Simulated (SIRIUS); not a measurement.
# NbRu (P4/mmm) in SIRIUS: reference runs

How does NbRu come out in PBEsol? The cell is run as given and disturbed.

Everything below comes from runs of SIRIUS 7.12.0. Logs are shortened: lines on timing, memory, paths and dates and some standing lists are left out, and cuts for length are marked. The log counts tension as positive stress, the text compression.

**1. Starting point**

Symmetry: P4/mmm, No. 123, tetragonal system. The conventional cell has a = 3.000 Å, b = 3.000 Å, c = 3.380 Å, α = 90.00°, β = 90.00°, γ = 90.00°. Ru (site symmetry 4/mmm) is surrounded by 8 Nb at 2.71 Å and 4 Ru at 3.00 Å. Around Nb (site symmetry 4/mmm) lie 8 Ru at 2.71 Å and 4 Nb at 3.00 Å.

**2. Single point, PBEsol**

sirius.json

```json
{
  "control": {
    "processing_unit": "cpu",
    "verbosity": 2,
    "num_bands_to_print": 23,
    "print_forces": true,
    "print_stress": true
  },
  "parameters": {
    "electronic_structure_method": "pseudopotential",
    "xc_functionals": ["XC_GGA_X_PBE_SOL", "XC_GGA_C_PBE_SOL"],
    "gk_cutoff": 9.2,
    "pw_cutoff": 18.4,
    "ngridk": [9, 9, 8],
    "shiftk": [0, 0, 0],
    "smearing": "fermi_dirac",
    "smearing_width": 0.0018374661,
    "num_bands": 23,
    "num_mag_dims": 0,
    "num_dft_iter": 100,
    "energy_tol": 1e-08,
    "density_tol": 1e-06
  },
  "iterative_solver": {
    "type": "davidson",
    "min_tolerance": 1e-10
  },
  "mixer": {
    "type": "anderson",
    "beta": 0.7,
    "max_history": 8
  },
  "settings": {
    "tol_ne": 1e-10,
    "pseudo_grid_cutoff": 6.5
  },
  "unit_cell": {
    "lattice_vectors": [
      [1.0, 0.0, 0.0],
      [0.0, 1.0, 0.0],
      [0.0, 0.0, 1.126666666667]
    ],
    "lattice_vectors_scale": 5.6691783739,
    "atom_coordinate_units": "lattice",
    "atom_types": ["Ru", "Nb"],
    "atom_files": {
      "Ru": "Ru.json",
      "Nb": "Nb.json"
    },
    "atoms": {
      "Ru": [
        [0.5, 0.5, 0.5]
      ],
      "Nb": [
        [0.0, 0.0, 0.0]
      ]
    }
  }
}
```

Potentials or basis: PseudoDojo 0.4.1 PBEsol standard (scalar relativistic).

The run is started by

```sh
$ upf_to_json Ru.upf
$ upf_to_json Nb.upf
$ OMP_NUM_THREADS=1 sirius.scf --input=sirius.json --output=out.json --task=0
```

Standard output:

```text
[info] SIRIUS version : 7.12.0
[info] number of MPI ranks           : 1
[info] MPI grid                      : 1 1
[info] maximum number of OMP threads : 1
[fft] FFT context for density and potential
[fft] =====================================
[fft]   comm size                             : 1
[fft]   plane wave cutoff                     : 18.4
[fft]   grid size                             : 36 36 40   total : 51840
[fft]   grid limits                           : -17 18   -17 18   -19 20
[fft]   number of G-vectors within the cutoff : 10789
[fft]   local number of G-vectors             : 10789
[fft]   number of G-shells                    : 1625
[fft] FFT context for coarse grid
[fft] =====================================
[fft]   comm size                             : 1
[fft]   plane wave cutoff                     : 18.4
[fft]   grid size                             : 36 36 40   total : 51840
[fft]   grid limits                           : -17 18   -17 18   -19 20
[fft]   number of G-vectors within the cutoff : 10789
[fft]   local number of G-vectors             : 10789
[fft]   number of G-shells                    : 1625
[unit cell] lattice vectors
[unit cell]   a1 :       5.6691783739      0.0000000000      0.0000000000
[unit cell]   a2 :       0.0000000000      5.6691783739      0.0000000000
[unit cell]   a3 :       0.0000000000      0.0000000000      6.3872743013
[unit cell] reciprocal lattice vectors
[unit cell]   b1 :       1.1083061588      0.0000000000      0.0000000000
[unit cell]   b2 :       0.0000000000      1.1083061588      0.0000000000
[unit cell]   b3 :       0.0000000000      0.0000000000      0.9837036913
[unit cell] unit cell volume :       205.28433533 [a.u.^3]
[unit cell] 1/sqrt(omega)    :         0.06979464
[unit cell] MT volume        :         0.00000000 ( 0.00%)
[unit cell] IT volume        :       205.28433533 (100.00%)
[unit cell] number of atom types : 2
[unit cell] type id : 0 symbol : Ru mt_radius :  15.830000 num_atoms : 1
[unit cell] type id : 1 symbol : Nb mt_radius :  16.590000 num_atoms : 1
[unit cell] total number of atoms : 2
[unit cell] number of symmetry classes : 2
[unit cell] number of PAW atoms : 0
[unit cell] atom id  type id  class id             position                      vector_field
[unit cell] ------------------------------------------------------------------------------------------
[unit cell]      0        0        0      0.50000   0.50000   0.50000      0.00000   0.00000   0.00000
[unit cell]      1        1        1      0.00000   0.00000   0.00000      0.00000   0.00000   0.00000
[unit cell] atom id         position (Cartesian, a.u.)
[unit cell] ---------------------------------------------
[unit cell]      0       2.834589    2.834589    3.193637
[unit cell]      1       0.000000    0.000000    0.000000
[unit cell] class id : 0 atom id : 0
[unit cell] class id : 1 atom id : 1
[unit cell] minimum bond length:     5.125340
[unit cell] total number of pseudo wave-functions: 20
[sym] space group number   : 123
[sym] international symbol : P4/mmm
[... 221 lines left out ...]
[find] Efermi                         :       0.80098137
[find] iteration : 3, RMS (target) : 1.4456e-02 (1.0000e-06) , energy difference (target) : -3.3799e-02 (1.0000e-08)
[find] | SCF iteration   4 out of 100|
[diagonalize] iterative solver tolerance (occupied, empty): 0.000625 0.000625
[diagonalize] average number of iterations: 1.44
[find] Total energy                   :    -163.28763944 (Ha),    -326.57527887 (Ry)
[... 68 lines left out ...]
[find] | SCF iteration  13 out of 100|
[diagonalize] iterative solver tolerance (occupied, empty): 2.66753e-07 2.66753e-07
[diagonalize] average number of iterations: 2.90667
[find] Total energy                   :    -163.28766101 (Ha),    -326.57532203 (Ry)
[find] Free energy (E-TS)             :    -163.28859200 (Ha),    -326.57718401 (Ry)
[find] band gap (eV)                  :       0.00000000
[find] Efermi                         :       0.79967487
[find] iteration : 13, RMS (target) : 1.8243e-06 (1.0000e-06) , energy difference (target) : 3.3567e-09 (1.0000e-08)
[find] bands are converged : true
[find] iterative solver converged : false
[find] +------------------------------+
[find] | SCF iteration  14 out of 100|
[find] +------------------------------+
[diagonalize] iterative solver tolerance (occupied, empty): 1.33377e-07 1.33377e-07
[diagonalize] average number of iterations: 1.82667
[diagonalize] Lowest band energies
[diagonalize] ik:    0   -1.875488   -1.228003   -0.775588   -0.771247   -0.771247   -0.346037   -0.338799   -0.338799    0.522834    0.580804    0.590835    0.712526    0.712526    0.750346    0.808784    0.862977    0.941266    0.948951    0.948951    1.054885    1.170262    1.170262    1.313584
[diagonalize] ik:    1   -1.875421   -1.227769   -0.775456   -0.772006   -0.771148   -0.345979   -0.341787   -0.338661    0.533861    0.587602    0.599345    0.710302    0.716447    0.747308    0.810558    0.857291    0.906998    0.917985    0.941276    1.107103    1.139000    1.205480    1.333176
[diagonalize] ik:    2   -1.875251   -1.227175   -0.775121   -0.773914   -0.770897   -0.349201   -0.345831   -0.338313    0.564215    0.604845    0.623605    0.706002    0.727521    0.740566    0.799094    0.847290    0.858819    0.873760    0.920999    1.075632    1.197168    1.285252    1.371484
[diagonalize] ik:    3   -1.875058   -1.226496   -0.776062   -0.774740   -0.770611   -0.357382   -0.345665   -0.337917    0.605919    0.630154    0.652177    0.704220    0.734746    0.743109    0.764693    0.798959    0.834712    0.875989    0.895428    1.021974    1.294725    1.357930    1.382578
[diagonalize] ik:    4   -1.874932   -1.226052   -0.777451   -0.774491   -0.770424   -0.362589   -0.345558   -0.337658    0.643988    0.657707    0.666967    0.706398    0.728589    0.732332    0.756417    0.769805    0.812022    0.875853    0.879861    1.006223    1.333396    1.382333    1.387532
[diagonalize] ...
[diagonalize] ik:   70   -1.874719   -1.224958   -0.776592   -0.776274   -0.773399   -0.354690   -0.351229   -0.346909    0.638622    0.641058    0.674789    0.677298    0.719588    0.741563    0.779247    0.838190    0.852663    0.894552    1.030245    1.034758    1.207774    1.240407    1.298687
[diagonalize] ik:   71   -1.874599   -1.224416   -0.777899   -0.776562   -0.773191   -0.359265   -0.350565   -0.346607    0.629005    0.634102    0.667341    0.668502    0.762127    0.762131    0.776646    0.831324    0.859248    0.929667    1.049388    1.049607    1.170071    1.195355    1.295805
[diagonalize] ik:   72   -1.874536   -1.224161   -0.776303   -0.775996   -0.775706   -0.354837   -0.354014   -0.350816    0.653210    0.656456    0.681168    0.685244    0.702027    0.718657    0.781723    0.832212    0.893439    0.894444    1.074972    1.080667    1.169506    1.256288    1.277399
[diagonalize] ik:   73   -1.874417   -1.223639   -0.777435   -0.776116   -0.775579   -0.359202   -0.354267   -0.350550    0.658618    0.659953    0.671106    0.672684    0.721017    0.727701    0.783094    0.827244    0.894995    0.934175    1.108251    1.111082    1.134598    1.192858    1.271595
[diagonalize] ik:   74   -1.874299   -1.223129   -0.777152   -0.777107   -0.775824   -0.359220   -0.359091   -0.350541    0.663167    0.668450    0.683036    0.693902    0.702655    0.705232    0.787768    0.822636    0.915058    0.953848    1.101227    1.151711    1.175778    1.195515    1.240864
[find] Charges and magnetic moments
[find] --------------------------------------------------------------------------------
[find] total charge          : 29.000000
[find] Energy
[find] --------------------------------------------------------------------------------
[find] valence_eval_sum               :      -4.06029472
[find] <rho|V^{XC}>                   :     -23.92815555
[find] <rho|E^{XC}>                   :     -30.00309730
[find] <mag|B^{XC}>                   :       0.00000000
[find] <rho|V^{H}>                    :      45.39193133
[find] one-electron contribution      :     -25.52407051 (Ha),     -51.04814101 (Ry)
[find] hartree contribution           :      22.69596567
[find] xc contribution                :     -30.00309730
[find] ewald contribution             :    -130.45645993
[find] PAW contribution               :       0.00000000
[find] smearing (-TS)                 :      -0.00093099
[find] SCF correction                 :       0.00000105
[find] Total energy                   :    -163.28766102 (Ha),    -326.57532203 (Ry)
[find] Free energy (E-TS)             :    -163.28859200 (Ha),    -326.57718401 (Ry)
[find] band gap (eV)                  :       0.00000000
[find] Efermi                         :       0.79967497
[find] iteration : 14, RMS (target) : 3.6794e-07 (1.0000e-06) , energy difference (target) : -2.6004e-09 (1.0000e-08)
[find] bands are converged : true
[find] iterative solver converged : false
[find] converged after 15 SCF iterations!
[find] Charges and magnetic moments
[find] --------------------------------------------------------------------------------
[find] total charge          : 29.000000
[find] Energy
[find] --------------------------------------------------------------------------------
[find] valence_eval_sum               :      -4.06029472
[find] <rho|V^{XC}>                   :     -23.92815555
[find] <rho|E^{XC}>                   :     -30.00309730
[find] <mag|B^{XC}>                   :       0.00000000
[find] <rho|V^{H}>                    :      45.39193133
[find] one-electron contribution      :     -25.52407051 (Ha),     -51.04814101 (Ry)
[find] hartree contribution           :      22.69596567
[find] xc contribution                :     -30.00309730
[find] ewald contribution             :    -130.45645993
[find] PAW contribution               :       0.00000000
[find] smearing (-TS)                 :      -0.00093099
[find] SCF correction                 :       0.00000105
[find] Total energy                   :    -163.28766102 (Ha),    -326.57532203 (Ry)
[find] Free energy (E-TS)             :    -163.28859200 (Ha),    -326.57718401 (Ry)
[find] band gap (eV)                  :       0.00000000
[find] Efermi                         :       0.79967497
[ground_state] === stress tensor components [kbar] ===
[ground_state] === stress_kin ===
[ground_state] -48507.847356    0.000000    0.000000
[ground_state]     0.000000-48507.847356    0.000000
[ground_state]     0.000000    0.000000-48538.344290
[ground_state] === stress_har ===
[ground_state] -11070.892177    0.000000   -0.000000
[ground_state]     0.000000-11070.892177    0.000000
[ground_state]    -0.000000    0.000000-10385.698802
[ground_state] === stress_ewald ===
[ground_state] 62095.642501    0.000000    0.000000
[ground_state]     0.00000062095.642501    0.000000
[ground_state]     0.000000    0.00000062776.758799
[ground_state] === stress_vloc ===
[ground_state] 17372.921825    0.000000    0.000000
[ground_state]     0.00000017372.921825    0.000000
[ground_state]     0.000000    0.00000015983.558742
[ground_state] === stress_xc ===
[ground_state] -8578.605901    0.000000    0.000000
[ground_state]     0.000000-8578.605901   -0.000000
[ground_state]     0.000000   -0.000000-8579.438073
[ground_state] === stress_core ===
[ground_state] 19331.677452    0.000000    0.000000
[ground_state]     0.00000019331.677452    0.000000
[ground_state]     0.000000    0.00000019325.443690
[ground_state] === stress_nonloc ===
[ground_state] -30699.021855    0.000000   -0.000000
[ground_state]     0.000000-30699.021855    0.000000
[ground_state]    -0.000000    0.000000-30617.700564
[ground_state] === stress_us_nl ===
[ground_state] -30699.021855    0.000000   -0.000000
[ground_state]     0.000000-30699.021855    0.000000
[ground_state]    -0.000000    0.000000-30617.700564
[ground_state] === stress_total ===
[ground_state]   -56.125511    0.000000   -0.000000
[ground_state]     0.000000  -56.125511   -0.000000
[ground_state]    -0.000000   -0.000000  -35.420497
[ground_state] ==== total Forces in Ha/bohr =====
[ground_state] atom:    0, force:       0.0000000      0.0000000      0.0000000
[... 14 lines left out ...]
[ground_state] atom:    0, force:       0.0000000      0.0000000      0.0000000
[ground_state] atom:    1, force:       0.0000000      0.0000000      0.0000000
[~DFT_ground_state] local op. applied: 53837
[~DFT_ground_state] evp. work count: 9538.99
[~DFT_ground_state] number of iterative solver steps: 2344
```

It took 46 s on 1 thread of Intel Xeon 6975P-C (Granite Rapids), shared host; peak memory 0.49 GiB.

What came out:

```
Free energy            : -4443.3089 eV
Pressure               : 4.9 GPa
Band gap on the k mesh : none (metal or under the smearing width)
```

Stress tensor (GPa, compression positive):
```
5.61 0.00 0.00
0.00 5.61 0.00
0.00 0.00 3.54
```

(Continued in part 2 of 2.)
